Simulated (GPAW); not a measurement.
# CaS (Oldhamite) (Fm-3m) in GPAW: settings compared, part 2 of 2

GPAW 26.7.0.

## (3) Band structure, PBEsol

Input file run.py:

```python
from ase import Atoms
from ase.dft.bandgap import bandgap
from ase.io import write
from ase.units import GPa
from gpaw import GPAW, PW, setup_paths

setup_paths.insert(0, '.')

atoms = Atoms(['Ca', 'S'],
              cell=[[0.0, 2.843, 2.843],
                    [2.843, 0.0, 2.843],
                    [2.843, 2.843, 0.0]],
              scaled_positions=[[0.0, 0.0, 0.0],
                                [0.5, 0.5, 0.5]],
              pbc=True)

calc = GPAW(mode=PW(600),
            xc='PBEsol',
            kpts={'size': (8, 8, 8), 'gamma': True},
            occupations={'name': 'fermi-dirac', 'width': 0.05},
            nbands=16,
            convergence={'density': 1e-05, 'energy': 1e-05},
            maxiter=150,
            txt='gpaw.txt')
atoms.calc = calc
energy = atoms.get_potential_energy()
forces = atoms.get_forces()
stress = atoms.get_stress()
calc.write('gs.gpw')
write('result.traj', atoms)
print(f'Energy: {energy:.6f} eV')
print('Forces (eV/A):')
print(forces.round(4))
print('Stress (GPa):', (stress / GPa).round(3))
print('Fermi level:', round(calc.get_fermi_level(), 4), 'eV')
print(f'Gap: {bandgap(calc)[0]:.4f} eV, direct: {bandgap(calc, direct=True)[0]:.4f} eV')

path = atoms.cell.bandpath('GXWKGLUWLK,UX', npoints=60, eps=1e-4)
bs_calc = calc.fixed_density(kpts=path, symmetry='off', nbands=27,
                             convergence={'bands': 'CBM+6.0', 'eigenstates': 1e-6}, txt='bands.txt')
bs = bs_calc.band_structure()
bs.write('bs.json')
print(f'Gap on the path: {bandgap(bs_calc)[0]:.4f} eV')
```

Potentials or basis: PAW data sets generated in the run's folder for this functional, pw.

Run with:

```console
$ gpaw-setup -f PBEsol Ca S
$ OMP_NUM_THREADS=1 python run.py
```

gpaw.txt:

```text
__  _  _
 | _ |_)|_||  |
 |__||  | ||/\| - 26.7.0

Input parameters:
  mode=PW(ecut=600.0),
  convergence={'density': 1e-05, 'energy': 1e-05},
  kpts=MonkhorstPack(size=(8, 8, 8), gamma=True),
  maxiter=150,
  nbands=16,
  occupations=Occupations(name='fermi-dirac', width=0.05),
  xc=XC(name='PBEsol')

Diagonalizing LCAO Hamiltonian
Converting LCAO to pw mode

                S

       Ca

Atoms  # Å, Bohr magnetons
|   | symbol |        x |        y |        z |    initial magnetic moments |
|---|--------|----------|----------|----------|-----------------------------|
| 0 |     Ca | 0.000000 | 0.000000 | 0.000000 | ( 0.0000,  0.0000,  0.0000) |
| 1 |      S | 2.843000 | 2.843000 | 2.843000 | ( 0.0000,  0.0000,  0.0000) |

Unit cell  # Å
| periodic |        x |        y |        z |  lengths |    angles |
|----------|----------|----------|----------|----------|-----------|
|      yes | 0.000000 | 2.843000 | 2.843000 | 4.020609 | 60.000000 |
|      yes | 2.843000 | 0.000000 | 2.843000 | 4.020609 | 60.000000 |
|      yes | 2.843000 | 2.843000 | 0.000000 | 4.020609 | 60.000000 |

Number of symmetries: 48
Symmetry operations  # r_c * U_cc + t_c -> r_c
|    | kind |            matrix            |
|----|------|------------------------------|
|  0 |  σ   |  1, 0, 0,  1, 0,-1,  1,-1, 0 |
|  1 |  C2  |  1, 0, 0,  1,-1, 0,  1, 0,-1 |
|  2 |  E   |  1, 0, 0,  0, 1, 0,  0, 0, 1 |
|  3 |  σ   |  1, 0, 0,  0, 0, 1,  0, 1, 0 |
|  4 |  C4  |  1, 0,-1,  1, 0, 0,  1,-1, 0 |
|  5 |  S6  |  1, 0,-1,  1,-1, 0,  1, 0, 0 |
|  6 |  σ   |  1, 0,-1,  0, 1,-1,  0, 0,-1 |
|  7 |  C3  |  1, 0,-1,  0, 0,-1,  0, 1,-1 |
|  8 |  S6  |  1,-1, 0,  1, 0, 0,  1, 0,-1 |
|  9 |  C4  |  1,-1, 0,  1, 0,-1,  1, 0, 0 |
| 10 |  C3  |  1,-1, 0,  0,-1, 1,  0,-1, 0 |
| 11 |  σ   |  1,-1, 0,  0,-1, 0,  0,-1, 1 |
| 12 |  σ   |  0, 1, 0,  1, 0, 0,  0, 0, 1 |
| 13 |  C4  |  0, 1, 0,  0, 1,-1, -1, 1, 0 |
| 14 |  C3  |  0, 1, 0,  0, 0, 1,  1, 0, 0 |
| 15 |  S6  |  0, 1, 0, -1, 1, 0,  0, 1,-1 |
| 16 |  C2  |  0, 1,-1,  1, 0,-1,  0, 0,-1 |
| 17 |  σ   |  0, 1,-1,  0, 1, 0, -1, 1, 0 |
| 18 |  S4  |  0, 1,-1,  0, 0,-1,  1, 0,-1 |
| 19 |  C4  |  0, 1,-1, -1, 1, 0,  0, 1, 0 |
| 20 |  C3  |  0, 0, 1,  1, 0, 0,  0, 1, 0 |
| 21 |  σ   |  0, 0, 1,  0, 1, 0,  1, 0, 0 |
| 22 |  S6  |  0, 0, 1,  0,-1, 1, -1, 0, 1 |
| 23 |  C4  |  0, 0, 1, -1, 0, 1,  0,-1, 1 |
| 24 |  S4  |  0, 0,-1,  1, 0,-1,  0, 1,-1 |
| 25 |  C3  |  0, 0,-1,  0, 1,-1,  1, 0,-1 |
| 26 |  C2  |  0, 0,-1,  0,-1, 0, -1, 0, 0 |
| 27 |  S6  |  0, 0,-1, -1, 0, 0,  0,-1, 0 |
| 28 |  S4  |  0,-1, 1,  1,-1, 0,  0,-1, 0 |
| 29 |  C4  |  0,-1, 1,  0, 0, 1, -1, 0, 1 |
| 30 |  C2  |  0,-1, 1,  0,-1, 0,  1,-1, 0 |
| 31 |  σ   |  0,-1, 1, -1, 0, 1,  0, 0, 1 |
| 32 |  C3  |  0,-1, 0,  1,-1, 0,  0,-1, 1 |
| 33 |  S6  |  0,-1, 0,  0, 0,-1, -1, 0, 0 |
| 34 |  S4  |  0,-1, 0,  0,-1, 1,  1,-1, 0 |
| 35 |  C2  |  0,-1, 0, -1, 0, 0,  0, 0,-1 |
| 36 |  C2  | -1, 1, 0,  0, 1, 0,  0, 1,-1 |
| 37 |  S6  | -1, 1, 0,  0, 1,-1,  0, 1, 0 |
| 38 |  S4  | -1, 1, 0, -1, 0, 1, -1, 0, 0 |
| 39 |  C3  | -1, 1, 0, -1, 0, 0, -1, 0, 1 |
| 40 |  S6  | -1, 0, 1,  0, 0, 1,  0,-1, 1 |
| 41 |  C2  | -1, 0, 1,  0,-1, 1,  0, 0, 1 |
| 42 |  C3  | -1, 0, 1, -1, 1, 0, -1, 0, 0 |
| 43 |  S4  | -1, 0, 1, -1, 0, 0, -1, 1, 0 |
| 44 |  C2  | -1, 0, 0,  0, 0,-1,  0,-1, 0 |
| 45 |  i   | -1, 0, 0,  0,-1, 0,  0, 0,-1 |
| 46 |  σ   | -1, 0, 0, -1, 1, 0, -1, 0, 1 |
| 47 |  C2  | -1, 0, 0, -1, 0, 1, -1, 1, 0 |

BZ-sampling:
  Number of BZ points: 512
  Number of IBZ points: 29

  Monkhorst-Pack size: [8, 8, 8]
  Monkhorst-Pack shift: [0.0625, 0.0625, 0.0625]

K-points  # in reciprocal-cell coordinates
|     |                                coordinates |     weight |
|-----|--------------------------------------------|------------|
|   0 | (  0.00000000,   0.00000000,   0.00000000) | 0.00195312 |
|   1 | (  0.12500000,   0.12500000,   0.00000000) | 0.01171875 |
|   2 | (  0.12500000,   0.12500000,   0.12500000) | 0.01562500 |
|   3 | (  0.25000000,   0.12500000,   0.12500000) | 0.02343750 |
|   4 | (  0.25000000,   0.25000000,   0.00000000) | 0.01171875 |
|   5 | (  0.25000000,   0.25000000,   0.12500000) | 0.04687500 |
|   6 | (  0.25000000,   0.25000000,   0.25000000) | 0.01562500 |
|   7 | (  0.37500000,   0.25000000,  -0.37500000) | 0.04687500 |
|   8 | (  0.37500000,   0.25000000,   0.12500000) | 0.04687500 |
|   9 | (  0.37500000,   0.25000000,   0.25000000) | 0.04687500 |
| ... |                                            |            |
|  28 | (  0.50000000,   0.50000000,   0.50000000) | 0.00781250 |

Plane wave coefficients: 1543
Cutoff: 600.0 eV

Spin-components: 1 (collinear spins)
Bands:           16
Projectors:      10
Spin-degeneracy: 2
Datatype:        complex128

Parallelization:
  kpt:    1
  domain: 1
  band:   1

Density:
  Valence electrons: 16.0
  Components: 1
  Grid points: [24 24 24]
  Charge: 0.0  # |e|

Potential:
  Grid points: [24 24 24]

species:
  Ca:
    name:    Calcium
    Z:       20.0
    valence: 10
    core:    10
    charge:  0.0  # [|e|]
    compensation charges:
      type: gauss
      rc: 0.37  # [Å]
      lmax: 2
    cutoffs:
      filter: 2.10  # [Å]
      core: 1.17  # [Å]
    projectors
    | kind |    occ | energy [eV] | rcut [Å] |
    |------|--------|-------------|----------|
    |   3s |  2.000 |     -46.952 |    1.175 |
    |   4s |  2.000 |      -3.764 |    1.175 |
    |   3p |  6.000 |     -27.950 |    1.154 |
    |    p |        |      -0.738 |    1.154 |
    |    d |        |       0.000 |    0.937 |

    Using partial waves for Ca as LCAO basis

  S:
    name:    Sulfur
    Z:       16.0
    valence: 6
    core:    10
    charge:  0.0  # [|e|]
    compensation charges:
      type: gauss
      rc: 0.24  # [Å]
      lmax: 2
    cutoffs:
      filter: 1.77  # [Å]
      core: 1.66  # [Å]
    projectors
    | kind |    occ | energy [eV] | rcut [Å] |
    |------|--------|-------------|----------|
    |   3s |  2.000 |     -17.192 |    0.974 |
    |   3p |  4.000 |      -6.978 |    0.979 |
    |    s |        |      10.020 |    0.974 |
    |    p |        |      20.234 |    0.979 |
    |    d |        |       0.000 |    0.900 |

    Using partial waves for S as LCAO basis

Reference energy: -29327.751909  # eV

eigensolver:
  PPCG
  Converge bands: occupied
  niter=2

density mixing:
  MSR1-Mixer
  Pratt-step length: 0.05
  Maximum mixing coefficient: 0.75
  Old densities: 10
  SVD Regularization: 0.005
  Good broyden scale: 1.0
  Trust region scale: 1.0
  Backstep threshold: 4.0
  History deletion threshold: 6.0
  Fourier metric: weight=20.0, sigma=0.015

occupation numbers:
  Fermi-Dirac:
    width: 0.0500  # eV

poisson solver:
  ecut: 4800.0  # eV

xc functional:
  name: PBEsol with 2 nearest neighbor stencil

convergence criteria:
[... 6 lines left out ...]
|iter     | |      energy | eigst |  dens |
|---------|-|-------------|-------|-------|
|iter:   1| |  -11.062853 | +0.20 |       |
|iter:   2| |  -11.079985 | -1.53 | -1.18 |
|iter:   3| |  -10.992294 | -2.18 | -1.22 |
|iter:   4| |  -10.989478 | -3.58 | -1.58 |
|iter:   5| |  -10.989242 | -3.68 | -1.87 |
|iter:   6| |  -10.989226 | -5.40 | -2.81 |
|iter:   7| |  -10.989225c| -6.41 | -3.37 |
|iter:   8| |  -10.989226c| -7.73c| -4.13 |
|iter:   9| |  -10.989226c| -8.13c| -4.72 |
|iter:  10| |  -10.989226c| -9.03c| -5.46c|

Converged in 10 steps
Energy contributions relative to reference atoms: (reference = -29327.751909)

Energy contributions:
  Kinetic:           9.445395
  Coulomb:          -7.675051
  Zero:             -0.523380
  External:          0.000000
  Xc:              -12.236191
  Entropy:          -0.000000
  Spinorbit:         0.000000
  ----------------------------
  Free energy:     -10.989226
  Extrapolated:    -10.989226

dipole moment: (-18.827108, -18.827108, -18.827108)  # |e|*Ang

Fermi level: 5.467
Eigenvalues  # (at kpt = [0.000, 0.000, 0.000])
| band index |      eig [eV] | occ [0-2] |
|------------|---------------|-----------|
|          0 |       -34.830 |     2.000 |
|          1 |       -15.921 |     2.000 |
|          2 |       -15.921 |     2.000 |
|          3 |       -15.921 |     2.000 |
|          4 |        -7.191 |     2.000 |
|          5 |         4.150 |     2.000 |
[... 8 lines left out ...]
|         14 |        14.781 |     0.000 |
|         15 |        17.169 |     0.000 |

Gap: 2.251 eV
Transition (v -> c):
  (s=0, k=0, n=7, [0.00, 0.00, 0.00]) -> (s=0, k=24, n=8, [0.50, 0.50, 0.00])
Direct/indirect transitions are different
Direct gap: 3.077 eV
Transition at: (s=0, k=24, n=7, [0.50, 0.50, 0.00])

Forces  # eV/Ang
|        x |        y |        z |
|----------|----------|----------|
|  0.00000 |  0.00000 |  0.00000 |  # Ca   0
| -0.00000 | -0.00000 | -0.00000 |  # S    1

Stress tensor  # eV/Ang^3
|        x |         y |         z |
|----------|-----------|-----------|
| 0.008494 |  0.000000 |  0.000000 |
| 0.000000 |  0.008494 | -0.000000 |
| 0.000000 | -0.000000 |  0.008494 |

# Writing to gs.gpw (mode='')
```

Results:

```yaml
Free_energy: -10.9892 eV
Pressure: -1.4 GPa
Band_gap_on_the_k_mesh: 2.25 eV, indirect (least direct gap 3.08 eV)
Band_gap_along_the_path: 2.25 eV, indirect (least direct gap 3.08 eV)
```

Levels at the corners of the path, in eV from the valence-band top:
| point | band 5 | band 6 | band 7 | band 8 | band 9 | band 10 | band 11 | band 12 |
| --- | --- | --- | --- | --- | --- | --- | --- | --- |
| Γ | -11.34 | 0.00 | 0.00 | 0.00 | 4.00 | 4.09 | 4.09 | 4.09 |
| X | -10.69 | -2.34 | -0.83 | -0.83 | 2.25 | 5.57 | 5.90 | 6.74 |
| W | -10.58 | -1.83 | -1.83 | -1.58 | 4.75 | 4.75 | 5.93 | 6.39 |
| K | -10.59 | -2.09 | -1.92 | -1.04 | 3.59 | 6.25 | 6.37 | 6.39 |
| Γ | -11.34 | 0.00 | 0.00 | 0.00 | 4.00 | 4.09 | 4.09 | 4.09 |
| L | -10.51 | -3.17 | -1.16 | -1.16 | 5.05 | 6.01 | 6.15 | 6.15 |
| U | -10.59 | -2.09 | -1.92 | -1.04 | 3.59 | 6.25 | 6.37 | 6.39 |
| W | -10.58 | -1.83 | -1.83 | -1.58 | 4.75 | 4.75 | 5.93 | 6.39 |
| L | -10.51 | -3.17 | -1.16 | -1.16 | 5.05 | 6.01 | 6.15 | 6.15 |
| K | -10.59 | -2.09 | -1.92 | -1.04 | 3.59 | 6.25 | 6.37 | 6.39 |
| U | -10.59 | -2.09 | -1.92 | -1.04 | 3.59 | 6.25 | 6.37 | 6.39 |
| X | -10.69 | -2.34 | -0.83 | -0.83 | 2.25 | 5.57 | 5.90 | 6.74 |

Expect the measured gap to be larger: semilocal functionals such as PBEsol lack the derivative discontinuity.

## (4) The reference run

An earlier run on the cell as given: functional PBEsol; potentials or basis PAW data sets generated in the run's folder for this functional; cutoff 600 eV; basis pw; k mesh 8 × 8 × 8; occupations fermi-dirac, width 0.05 eV; no spin polarisation.

- Pressure: -1.4 GPa
- Band gap on the k mesh: 2.25 eV, indirect (least direct gap 3.08 eV)

## (5) The runs side by side

```csv
task,level,potentials or basis,k mesh,cutoff (eV),smearing,response ecut,frequency,extrapolate,qp bands,integrate gamma,mesh quality,gap on the mesh (eV),pressure (GPa)
G0W0 quasiparticle levels,LDA,"the program's PAW data sets (release 1.2.1) made for this functional, pw",4 × 4 × 4,450,fermi-dirac 0.001 eV,200 eV,ppa,yes,2,WS,coarse,-,-
band structure,PBEsol,"PAW data sets generated in the run's folder for this functional, pw",8 × 8 × 8,600,fermi-dirac 0.05 eV,-,-,-,-,-,not flagged,2.25,-1.4
single point,PBEsol,"PAW data sets generated in the run's folder for this functional, pw",8 × 8 × 8,600,fermi-dirac 0.05 eV,-,-,-,-,-,not flagged,2.25,-1.4
```

Alike in all rows: no spin polarisation; cell as given.

Caveats: some runs use coarse meshes; the quasiparticle gap is taken among the few k points that were corrected (some runs); the long-wavelength limit can be off by a per cent or two (some runs).

Absolute energies hang on the potentials; compare differences alone.
